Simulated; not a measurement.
# CoSn$_{3}$ (Cmce): electronic heat capacity and spin susceptibility from the density of states

All numbers below come from DFT PBE, scalar-relativistic, plane waves, PAW.

Cutoff 420 eV; k points 6×6×6 on the computed 16-atom cell (Γ-centred); Gaussian smearing, width 0.10 eV; no spin polarisation.

Relaxed cell: Cmce, a = 17.078 Å, b = 6.298 Å, c = 6.317 Å, α = 90.00°, β = 90.00°, γ = 90.00°, 16 atoms in the primitive cell. Whether it is the stable form of this composition wasn't checked.

The density of states at the Fermi level is 5.833 states/eV in the cell of 16 atoms (4 formula units; both spins, tetrahedra on a 9×9×9 mesh).

What Sommerfeld coefficient and Pauli susceptibility does this give?

Per formula unit N(E_F) = 1.458 states/eV. γ = (π²/3) k_B² N(E_F) N_A = 2.357 mJ/(mol K²) per state/eV, so γ = 3.4 mJ/(mol K²), a mole of formula units. χ_P = μ_B² N(E_F) N_A = 3.23×10⁻⁵ emu/mol per state/eV gives 4.7×10⁻⁵ emu/mol. This is the bare band result: a measured γ of the same phase is as a rule larger by a factor 1 + λ from phonons and spin fluctuations, the spin part of χ is larger by the Stoner factor, and a measured χ also holds orbital and core terms. N(E_F) at one energy is sensitive to the mesh where the density of states has sharp peaks.

Spin polarisation was left out, and a magnetic state may lie lower.

A ferromagnetic start lost its moments in a first run, so spin was left out; other magnetic orders weren't tried.

Cost: 1 run of about 14 core-minutes, on Intel Xeon Processor @ 2.70GHz (shared hosts).